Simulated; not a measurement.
# SiO2 (P3_221): a series of runs

Aim: see how the results for SiO2 move with the level of theory and the settings. Levels: PBEsol, r2SCAN. Tasks: relaxation of cell and atoms.

Everything below comes from runs of the program. Logs are shortened: lines on timing, memory, paths and dates and some standing lists are left out, and cuts for length are marked.

## 1. The structure

The structure is trigonal, space group P3_221 (No. 154). The conventional cell has a = 4.917 Å, b = 4.917 Å, c = 5.432 Å, α = 90.00°, β = 90.00°, γ = 120.00°. Si (site symmetry 2) has 4 O at 1.61 to 1.62 Å as nearest neighbours. O (site symmetry 1) is surrounded by 2 Si at 1.61 to 1.62 Å.

The cell comes from a database or a generator and needn't be the stable form of this composition.

## 2. Relaxation of cell and atoms, PBEsol

input.yaml reads:

```yaml
crystal:
  lattice:
    - [4.9165578074, 0.0, 0.0]
    - [-2.4582789037, 4.2578639604, 0.0]
    - [0.0, 0.0, 5.4316252501]
  atoms:
    - { symbol: Si, position: [0.46879823, 0.0, 0.6666666667] }
    - { symbol: Si, position: [0.53120177, 0.53120177, 0.0] }
    - { symbol: Si, position: [0.0, 0.46879823, 0.3333333333] }
    - { symbol: O, position: [0.73143979, 0.14453836, 0.4521804] }
    - { symbol: O, position: [0.85546164, 0.58690143, 0.1188470667] }
    - { symbol: O, position: [0.41309857, 0.26856021, 0.7855137333] }
    - { symbol: O, position: [0.26856021, 0.41309857, 0.2144862667] }
    - { symbol: O, position: [0.58690143, 0.85546164, 0.8811529333] }
    - { symbol: O, position: [0.14453836, 0.73143979, 0.5478196] }
hamiltonian:
  xc: pbesol
  pseudopotentials: { kind: paw }
kpoints:
  mp_grid: { grid: [6, 6, 5] }
scf:
  occupations: { method: fermi_dirac, width: 0.05 }
output:
  forces: true
  stress: true
  eigenvalues: true
relax:
  f_tol: 0.01
  max_steps: 40
  cell: { stress_tol: 0.05 }
```

Potentials or basis: built-in PAW.

On the command line:

```bash
dft run input.yaml --threads 4 --pin off --max-ram 11264MiB --backend cpu --events-out ev --progress --plain --runs-dir out
```

The program printed:

```text
Warning: RAYON_NUM_THREADS=4 ignored (pool sized by the plan → 4); use --threads N
Engine: dft, x86_64-unknown-linux-gnu
Pseudopotentials: kind: paw
Pseudopotential: Si, paw, valence charge 4, recommended cutoff 420 eV (normal), Si.paw
Pseudopotential: O, paw, valence charge 6, recommended cutoff 420 eV (normal), O.paw
Functional definition: PBEsol
  exchange = pbesol_x
  correlation = pbesol_c
Crystal: 9 atoms, lattice volume = 113.706 Å³
Basis set: ecut = 420 eV, 2209 PW (Γ), exchange–correlation on 72×72×80 points (8 copies of the dense FFT grid, shifted against one another)
Bands: 33, of which v1, the nominal top of the filled ones, is band 24 counted from 1 (23 counted from 0)
Symmetry: 6 space group operations
Space group: P3221 (ITA 154), of the structure as read, at distance tolerance 4.8e-5 Å
k-points: 27 of 180 (time reversal used)
Non-local potential: Si, projectors of the file, l = 0: 2, l = 1: 2, l = 2: 2
Non-local potential: O, projectors of the file, l = 0: 2, l = 1: 2, l = 2: 1
PAW form: soft (Blöchl's): semilocal exchange-correlation on the pseudo side does not see the compensation charge
PAW frozen core: Si, regenerated for the run's functional, and the local potential with it (the file was generated under x = pbe(κ = 0.804, μ = 0.2195149727645171), c = pbe(β = 0.06672455060314922))
PAW frozen core: O, regenerated for the run's functional, and the local potential with it (the file was generated under x = pbe(κ = 0.804, μ = 0.2195149727645171), c = pbe(β = 0.06672455060314922))
PAW one-centre angular grid: Si, 110 points (default); XC on 64 Gauss nodes
PAW one-centre angular grid: O, 110 points (default); XC on 64 Gauss nodes
Initial density: superposition of atomic densities (neutral atoms: chi_scale 0, normalization atom), corrected by the library's trained network
Initial wavefunctions: pseudopotential atomic-orbital guess
Functional: x = pbesol(κ = 0.804, μ = 0.12345679012345678), c = pbesol(β = 0.046)
SCF iter   1: F=—  HF=-5239.862821 eV  |F-HF|=—  |Δ(HF+E_count)|=         —  Δρ=1.21e-2  dr2=1.27e-1  ethr=1.77e-3  ⟨swp⟩=6.9  Hψ=4893  notcnv=0  defer=25
preconditioner: auto → Resta (q_TF=auto, 2.363 Å⁻¹)  ε∞=3.1  [insulator: Δε(μ)=5.715 eV  Ē_g=16.735 eV  σ=0.050 eV  W_gap=1.00  n_scr=22 (ndim 8)  ℏωp=24.1 eV  f_vac=0.112  D(μ)=0.00/eV (n_scr^D=0)  ε∞_Penn≈3.1]
SCF iter   2: F=—  HF=-5239.826708 eV  |F-HF|=—  |Δ(HF+E_count)|=   3.61e-2  Δρ=1.62e-3  dr2=1.13e-3  ethr=2.66e-4  ⟨swp⟩=2.1  Hψ=1733  notcnv=0  defer=70
SCF iter   3: F=—  HF=-5239.827118 eV  |F-HF|=—  |Δ(HF+E_count)|=   4.10e-4  Δρ=7.77e-4  dr2=4.34e-4  ethr=2.35e-6  ⟨swp⟩=2.8  Hψ=1515  notcnv=0  defer=70
SCF iter   4: F=—  HF=-5239.827360 eV  |F-HF|=—  |Δ(HF+E_count)|=   2.42e-4  Δρ=1.75e-4  dr2=3.30e-5  ethr=9.04e-7  ⟨swp⟩=2.8  Hψ=1242  notcnv=0  defer=70
SCF iter   5: F=—  HF=-5239.827384 eV  |F-HF|=—  |Δ(HF+E_count)|=   2.37e-5  Δρ=2.45e-5  dr2=1.08e-6  ethr=6.88e-8  ⟨swp⟩=3.0  Hψ=1701  notcnv=0  defer=70
SCF iter   6: F=-5239.827386 eV  HF=-5239.827386 eV  |F-HF|=5.81e-8  |Δ(HF+E_count)|=   2.45e-6  Δρ=3.76e-6  dr2=1.88e-8  ethr=2.08e-10  ⟨swp⟩=12.1  Hψ=4725  notcnv=0
SCF 1 converged in 6 iterations: F = -5239.827386 eV  dr2 = 1.88e-8
relax step   1: F+E_penalty+E_count = -5239.82738606 eV  Δ(F+E_penalty+E_count) = +0.000e0 eV  max|allowed force component| = 1.524e-1 eV/Å  Δτ_max = 0.0000 Å  P = +2.642 GPa  Ω = 113.706 Å³  (6 SCF iters, dr2 threshold 1.00e-7 eV, accepted)
Crystal: 9 atoms, lattice volume = 114.480 Å³
Initial density: handed on by an earlier stage of this run
Initial wavefunctions: those handed on with the density
iter 1 solved again at ethr=5.49e-6 eV; its pass at ethr=3.10e-3 eV (dr2=2.63e-3 eV) is discarded
SCF iter   1: F=—  HF=-5239.834495 eV  |F-HF|=—  |Δ(HF+E_count)|=         —  Δρ=1.51e-3  dr2=2.21e-3  ethr=5.49e-6  ⟨swp⟩=3.0  Hψ=4223  notcnv=0
preconditioner: auto → Resta (q_TF=auto, 2.360 Å⁻¹)  ε∞=3.1  [insulator: Δε(μ)=5.770 eV  Ē_g=16.754 eV  σ=0.050 eV  W_gap=1.00  n_scr=22 (ndim 8)  ℏωp=24.0 eV  f_vac=0.111  D(μ)=0.00/eV (n_scr^D=0)  ε∞_Penn≈3.1]
SCF iter   2: F=—  HF=-5239.833827 eV  |F-HF|=—  |Δ(HF+E_count)|=   6.68e-4  Δρ=5.06e-4  dr2=2.22e-4  ethr=4.61e-6  ⟨swp⟩=2.0  Hψ=1377  notcnv=0
SCF iter   3: F=—  HF=-5239.833773 eV  |F-HF|=—  |Δ(HF+E_count)|=   5.40e-5  Δρ=2.23e-4  dr2=6.07e-5  ethr=4.63e-7  ⟨swp⟩=1.0  Hψ=891  notcnv=0
SCF iter   4: F=—  HF=-5239.833769 eV  |F-HF|=—  |Δ(HF+E_count)|=   4.05e-6  Δρ=3.96e-5  dr2=1.50e-6  ethr=1.26e-7  ⟨swp⟩=3.1  Hψ=1843  notcnv=0
SCF iter   5: F=-5239.833771 eV  HF=-5239.833771 eV  |F-HF|=8.03e-8  |Δ(HF+E_count)|=   2.30e-6  Δρ=6.59e-6  dr2=5.21e-8  ethr=1.87e-9  ⟨swp⟩=7.6  Hψ=4059  notcnv=0
SCF 2 converged in 5 iterations: F = -5239.833771 eV  dr2 = 5.21e-8
relax step   2: F+E_penalty+E_count = -5239.83377142 eV  Δ(F+E_penalty+E_count) = -6.385e-3 eV  max|allowed force component| = 9.409e-2 eV/Å  Δτ_max = 0.0022 Å  P = +1.366 GPa  Ω = 114.480 Å³  energy of the carried Pulay correction = -3.094e-3 eV  (5 SCF iters, dr2 threshold 9.00e-7 eV, accepted)
[... 33 lines left out ...]
Crystal: 9 atoms, lattice volume = 115.366 Å³
iter 1 solved again at ethr=5.24e-7 eV; its pass at ethr=3.10e-3 eV (dr2=2.52e-4 eV) is discarded
SCF iter   1: F=—  HF=-5239.840927 eV  |F-HF|=—  |Δ(HF+E_count)|=         —  Δρ=5.90e-4  dr2=2.54e-4  ethr=5.24e-7  ⟨swp⟩=2.4  Hψ=4058  notcnv=0
preconditioner: auto → Resta (q_TF=auto, 2.357 Å⁻¹)  ε∞=3.1  [insulator: Δε(μ)=5.721 eV  Ē_g=16.690 eV  σ=0.050 eV  W_gap=1.00  n_scr=22 (ndim 8)  ℏωp=24.0 eV  f_vac=0.111  D(μ)=0.00/eV (n_scr^D=0)  ε∞_Penn≈3.1]
SCF iter   2: F=—  HF=-5239.840868 eV  |F-HF|=—  |Δ(HF+E_count)|=   5.96e-5  Δρ=3.14e-4  dr2=6.28e-5  ethr=5.24e-7  ⟨swp⟩=2.0  Hψ=1377  notcnv=0
SCF iter   3: F=—  HF=-5239.840852 eV  |F-HF|=—  |Δ(HF+E_count)|=   1.63e-5  Δρ=8.52e-5  dr2=6.19e-6  ethr=1.31e-7  ⟨swp⟩=2.2  Hψ=1499  notcnv=0
SCF iter   4: F=—  HF=-5239.840850 eV  |F-HF|=—  |Δ(HF+E_count)|=   1.71e-6  Δρ=1.76e-5  dr2=2.13e-7  ethr=1.29e-8  ⟨swp⟩=2.0  Hψ=1377  notcnv=0
SCF iter   5: F=-5239.840850 eV  HF=-5239.840850 eV  |F-HF|=1.62e-8  |Δ(HF+E_count)|=   2.03e-7  Δρ=3.08e-6  dr2=1.07e-8  ethr=6.28e-11  ⟨swp⟩=6.7  Hψ=3919  notcnv=0
SCF 6 converged in 5 iterations: F = -5239.840850 eV  dr2 = 1.07e-8
relax step   6: F+E_penalty+E_count = -5239.84085004 eV  Δ(F+E_penalty+E_count) = +7.816e-4 eV  max|allowed force component| = 1.366e-3 eV/Å  Δτ_max = 0.0039 Å  P = +0.013 GPa  Ω = 115.366 Å³  energy of the carried Pulay correction = -8.586e-4 eV  (5 SCF iters, dr2 threshold 3.02e-8 eV, accepted)
iter 1 solved again at ethr=1.21e-7 eV; its pass at ethr=3.10e-3 eV (dr2=5.81e-5 eV) is discarded
SCF iter   1: F=—  HF=-5239.841784 eV  |F-HF|=—  |Δ(HF+E_count)|=         —  Δρ=1.78e-5  dr2=5.90e-8  ethr=1.21e-7  ⟨swp⟩=3.4  Hψ=7391  notcnv=0
preconditioner: auto → Resta (q_TF=auto, 2.357 Å⁻¹)  ε∞=3.1  [insulator: Δε(μ)=5.721 eV  Ē_g=16.691 eV  σ=0.050 eV  W_gap=1.00  n_scr=22 (ndim 8)  ℏωp=24.0 eV  f_vac=0.110  D(μ)=0.00/eV (n_scr^D=0)  ε∞_Penn≈3.1]
SCF iter   2: F=—  HF=-5239.841781 eV  |F-HF|=—  |Δ(HF+E_count)|=   3.28e-6  Δρ=8.49e-6  dr2=1.60e-8  ethr=1.23e-10  ⟨swp⟩=3.0  Hψ=1728  notcnv=0
SCF iter   3: F=—  HF=-5239.841781 eV  |F-HF|=—  |Δ(HF+E_count)|=   2.96e-8  Δρ=2.14e-6  dr2=1.79e-9  ethr=3.34e-11  ⟨swp⟩=3.0  Hψ=1604  notcnv=0
SCF iter   4: F=—  HF=-5239.841781 eV  |F-HF|=—  |Δ(HF+E_count)|=   2.31e-9  Δρ=3.37e-7  dr2=1.81e-10  ethr=3.72e-12  ⟨swp⟩=2.0  Hψ=1377  notcnv=0
SCF iter   5: F=-5239.841781 eV  HF=-5239.841781 eV  |F-HF|=0.00e0  |Δ(HF+E_count)|=  2.67e-10  Δρ=1.37e-7  dr2=1.11e-11  ethr=1.00e-12  ⟨swp⟩=5.8  Hψ=3382  notcnv=0
SCF 7 converged in 5 iterations: F = -5239.841781 eV  dr2 = 1.11e-11
relax step   7: F+E_penalty+E_count = -5239.84178054 eV  Δ(F+E_penalty+E_count) = -9.305e-4 eV  max|allowed force component| = 1.363e-3 eV/Å  Δτ_max = 0.0000 Å  P = +0.020 GPa  Ω = 115.366 Å³  stress off target by 2.38e-2 GPa  SCF on the basis re-selected at this cell (its energy is not comparable with the rows above)  (5 SCF iters)
basis re-selected at this cell: Δ(F+E_penalty+E_count) = -9.305e-4 eV, ΔP = +0.007 GPa vs the last step (what re-selecting the basis moved, of the pressure what is left beyond the Pulay correction that the steps carried, after the strain that the cell walked since its last selection, with what the two solves' SCF thresholds leave and, on support functions, any second-order correction that the steps lacked; it is no measure of the basis error at this ecutwfc). This SCF's stress stands 2.38e-2 GPa from its target on what of the cell is left free (relax.cell.stress_tol is 5.00e-2 GPa) and its largest allowed force component is 1.36e-3 eV/Å (relax.f_tol is 1.00e-2 eV/Å): within both
SCF converged after 5 iterations
Free energy (F): -5239.841781 eV
Harris-Foulkes:  -5239.841781 eV  (|F-HF|=0.00e0)
Internal energy: -5239.841781 eV  (E = F + TS)
E sigma→0 (E₀):  -5239.841781 eV
Fermi energy:    5.222139 eV
--- Per-component energies (eV) ---
  E_band       = -215.521530
  E_kinetic    = 1202.287561
  E_local      = -2960.206937  (includes V_loc(G=0)·N_el)
  E_nonlocal   = 362.865543
  E_hartree    = 1057.385602
  E_xc         = -604.454374
  E_vxc        = -705.760041  (∫ρ·V_xc dr)
  E_paw        = -2417.623903  (= ΣΔE_a)
  E_vpaw       = -229.494335  (= ΣTr[D̂ρ^β])
  E_aug_tail   = 0.015587  (compensation charges beyond the density's cutoff)
  E_ewald      = -1880.417269
  E_core_change = 0.306409  (= ΣΔE_core)
  E_smearing   = -0.000000  (= −TS)
  E_closure    = -0.000000  (closes the sum)
  Σ components = -5239.841781   (vs F -5239.841781, Δ=0.00e0)
--- Forces (eV/Å), atoms counted from 1 ---
  atom   1  Si    -0.00136343    -0.00000000     0.00000000
  atom   2  Si     0.00068172     0.00118077     0.00000000
  atom   3  Si     0.00068172    -0.00118077    -0.00000000
  atom   4  O      0.00048244     0.00000301     0.00078930
  atom   5  O     -0.00024383     0.00041630     0.00078930
  atom   6  O     -0.00023861    -0.00041931     0.00078930
  atom   7  O     -0.00024383    -0.00041630    -0.00078930
  atom   8  O      0.00048244    -0.00000301    -0.00078930
  atom   9  O     -0.00023861     0.00041931    -0.00078930
  max |Σ_I F_I| component: 6.94e-17 eV/Å
--- Stress (GPa, compression-positive) ---
        0.023789       0.000000       0.000000
        0.000000       0.023789       0.000000
        0.000000       0.000000       0.012017
  P = ⅓ Tr σ = 0.0199 GPa (0.199 kbar)
--- Band table (eV; the first three rows and the last of 27) ---
  k-point 0: bands = ["-16.9800", "-15.4672", "-15.4672", "-14.8231", "-14.8044", "-14.8044", "-5.9283", "-5.9283", "-3.1013", "-3.0937", "-2.8987", "-2.8987", "-0.6237", "-0.6237", "-0.4074", "-0.1555", "0.8184", "0.8184", "0.8357", "1.2733", "1.2733", "1.5910", "1.9639", "1.9639", "7.9981", "11.3336", "11.3336", "11.7829", "11.7829", "12.9930", "13.6051", "14.2708", "14.6405"]
  k-point 1: bands = ["-16.9026", "-15.9088", "-15.0895", "-14.8228", "-14.8134", "-14.7941", "-6.5958", "-5.1053", "-3.2573", "-3.1491", "-3.1321", "-2.5872", "-0.7162", "-0.4273", "-0.3534", "-0.0263", "0.6226", "0.7422", "0.8090", "0.9023", "1.2472", "1.6900", "2.0075", "2.1531", "8.3926", "11.1898", "11.3466", "11.3865", "12.1300", "13.0073", "13.1782", "14.2915", "14.2962"]
  k-point 2: bands = ["-16.6787", "-16.3333", "-14.8668", "-14.8216", "-14.8189", "-14.7869", "-6.9723", "-4.2877", "-3.6378", "-3.2760", "-3.2564", "-2.3429", "-0.5698", "-0.3227", "-0.3075", "0.1835", "0.3818", "0.4537", "0.5868", "0.7760", "1.0912", "1.9318", "2.1517", "2.1646", "9.3684", "10.5095", "11.1255", "11.4596", "12.1721", "12.6197", "13.4281", "13.8032", "13.8297"]
  k-point 26: bands = ["-16.3985", "-15.8830", "-15.6701", "-14.9046", "-14.8693", "-14.8430", "-5.6230", "-5.1325", "-4.2543", "-2.9238", "-2.6721", "-2.6517", "-0.9614", "-0.5335", "-0.5013", "0.3261", "0.3545", "0.3749", "1.2103", "1.2117", "1.3878", "1.6068", "1.6537", "1.8446", "10.8844", "11.5876", "11.7930", "12.0984", "12.2045", "12.2605", "12.9907", "13.1302", "13.6274"]
--- Relaxed structure (5 steps of the walk, 5 accepted, 2 SCFs on fresh bases) ---
  F+E_penalty+E_count = -5239.84178054 eV   max|allowed force component| = 1.363e-3 eV/Å   (the final SCF, on the basis selected at the relaxed cell)
  cell:  # Å, volume = 115.3657 Å³
    - [4.947961963358665, 0.0, 2.9648655188677115e-18]
    - [-2.4739809816793326, 4.285060757227732, -1.4824327594338561e-18]
    - [3.275470165562237e-18, -3.7453049993044364e-34, 5.441185356916936]
  atoms:
    - { symbol: Si, position: [0.47037100693287387, -2.8292803427866816e-21, 0.6666666666666666] }
    - { symbol: Si, position: [0.5296289930671263, 0.5296289930671264, -7.985408240014815e-20] }
    - { symbol: Si, position: [-1.1124296369568722e-16, 0.47037100693287365, 0.3333333333333333] }
    - { symbol: O, position: [0.7330586487545157, 0.14560052433596832, 0.45218770260478897] }
    - { symbol: O, position: [0.8543994756640316, 0.5874581244185472, 0.1188543692714557] }
    - { symbol: O, position: [0.4125418755814527, 0.2669413512454845, 0.7855210359381224] }
    - { symbol: O, position: [0.26694135124548446, 0.4125418755814528, 0.21447896406187753] }
    - { symbol: O, position: [0.5874581244185472, 0.8543994756640316, 0.8811456307285439] }
    - { symbol: O, position: [0.14560052433596835, 0.7330586487545158, 0.5478122973952109] }
```

Run time: 16 s. Hardware: 4 threads of AMD EPYC 7R13 (Zen 3), shared host; peak memory 0.47 GiB.

What came out:

| Item | Value |
| --- | --- |
| Free energy | -5239.8418 eV |
| Relaxed volume | 12.82 Å³/atom |
| Relaxed cell | a = 4.948 Å, b = 4.948 Å, c = 5.441 Å, α = 90.00°, β = 90.00°, γ = 120.00° |
| Space group after relaxing (to 0.05 Å) | P3_221 (No. 154) |
| Energy gained by relaxing | 1.6 meV/atom |
| Ionic steps | 7 |
| Pressure after relaxing | 0.0 GPa |
| Band gap on the k mesh | 5.72 eV, indirect (least direct gap 6.03 eV) |

The path:
```csv
step,energy change (eV),largest force (eV/Å),volume (Å³)
1,0.0000,0.1797,113.71
2,-0.0064,0.1059,114.48
3,-0.0070,0.0280,115.32
4,-0.0079,0.0032,115.15
5,-0.0142,0.0030,115.15
6,-0.0135,0.0014,115.37
7,-0.0144,0.0014,115.37
```

Final structure:
```yaml
crystal:
  lattice:
    - [4.94796, 0.00000, 0.00000]
    - [-2.47398, 4.28506, 0.00000]
    - [0.00000, 0.00000, 5.44119]
  atoms:
    - { symbol: Si, position: [0.47037, 0.00000, 0.66667] }
    - { symbol: Si, position: [0.52963, 0.52963, 0.00000] }
    - { symbol: Si, position: [0.00000, 0.47037, 0.33333] }
    - { symbol: O, position: [0.73306, 0.14560, 0.45219] }
    - { symbol: O, position: [0.85440, 0.58746, 0.11885] }
    - { symbol: O, position: [0.41254, 0.26694, 0.78552] }
    - { symbol: O, position: [0.26694, 0.41254, 0.21448] }
    - { symbol: O, position: [0.58746, 0.85440, 0.88115] }
    - { symbol: O, position: [0.14560, 0.73306, 0.54781] }
```

Caveat: odd divisions of the mesh miss points on the zone boundary, where band edges often lie, so the gap on the mesh can be too wide; the plane-wave basis is chosen anew once the cell has moved, so the energies of steps on either side of that aren't comparable; the pressure holds a Pulay correction of +0.6 GPa for the finite cutoff; the PAW data sets come from PBE, with cores solved anew for the run's functional, which leaves a small shift of forces and pressure. A k mesh can miss the band edges.

## 3. Relaxation of cell and atoms, r2SCAN

Changes to input.yaml since step 2:

```diff
@@ -16,3 +16,3 @@
 hamiltonian:
-  xc: pbesol
+  xc: r2scan
   pseudopotentials: { kind: paw }
```

Potentials or basis: built-in PAW.

On the command line:

```bash
dft run input.yaml --threads 4 --pin off --max-ram 11264MiB --backend cpu --events-out ev --progress --plain --runs-dir out
```

Run time: 18 s. Hardware: 4 threads of AMD EPYC 7R13 (Zen 3), shared host; peak memory 0.66 GiB.

Results (log left out):

```yaml
Free_energy: -5340.2901 eV
Relaxed_volume: 12.64 Å³/atom
Relaxed_cell: a = 4.924 Å, b = 4.924 Å, c = 5.418 Å, α = 90.00°, β = 90.00°, γ = 120.00°
Space_group_after_relaxing_to_0.05_Å: P3_221 (No. 154)
Energy_gained_by_relaxing: 0.1 meV/atom
Ionic_steps: 4
Pressure_after_relaxing: 0.0 GPa
Largest_force_after_relaxing: 0.005 eV/Å
Band_gap_on_the_k_mesh: 6.59 eV, indirect (least direct gap 6.90 eV)
```

Forces in eV/Å, atoms in the order of the input:
```
Si   0.003  0.000  0.000
Si  -0.001 -0.002  0.000
Si  -0.001  0.002  0.000
O   -0.002 -0.001 -0.005
O    0.002 -0.001 -0.005
O    0.000  0.002 -0.005
O    0.002  0.001  0.005
O   -0.002  0.001  0.005
O    0.000 -0.002  0.005
```

Step by step:
```tsv
step	energy change (eV)	largest force (eV/Å)	volume (Å³)
1	0.0000	0.0340	113.71
2	-0.0002	0.0286	113.73
3	-0.0005	0.0051	113.74
4	-0.0005	0.0051	113.74
```

Final structure:
```xyz
9
Lattice="4.9237 0.0000 0.0000 -2.4618 4.2640 0.0000 0.0000 0.0000 5.4177" Properties=species:S:1:pos:R:3 pbc="T T T"
Si    2.3105    0.0000    3.6118
Si    1.3066    2.2631    0.0000
Si   -1.1552    2.0009    1.8059
O     3.2458    0.6176    2.4476
O     2.7659    2.5021    0.6417
O     1.3738    1.1443    4.2535
O     0.3041    1.7619    1.1642
O     0.7839    3.6464    4.7761
O    -1.0881    3.1197    2.9702
```

Levels at points of the mesh, in eV from the valence-band top:
```tsv
k point	band 21	band 22	band 23	band 24	band 25	band 26	band 27	band 28
(0.00, 0.00, 0.00)	-1.02	-0.70	-0.31	-0.31	6.59	10.09	10.09	10.60
(0.00, -0.50, 0.00)	-1.04	-0.78	-0.27	-0.04	8.96	9.69	10.50	10.54
```

Caveat: odd divisions of the mesh miss points on the zone boundary, where band edges often lie, so the gap on the mesh can be too wide; the plane-wave basis is chosen anew once the cell has moved, so the energies of steps on either side of that aren't comparable; the PAW data sets come from PBE, with cores solved anew for the run's functional, which leaves a small shift of forces and pressure.
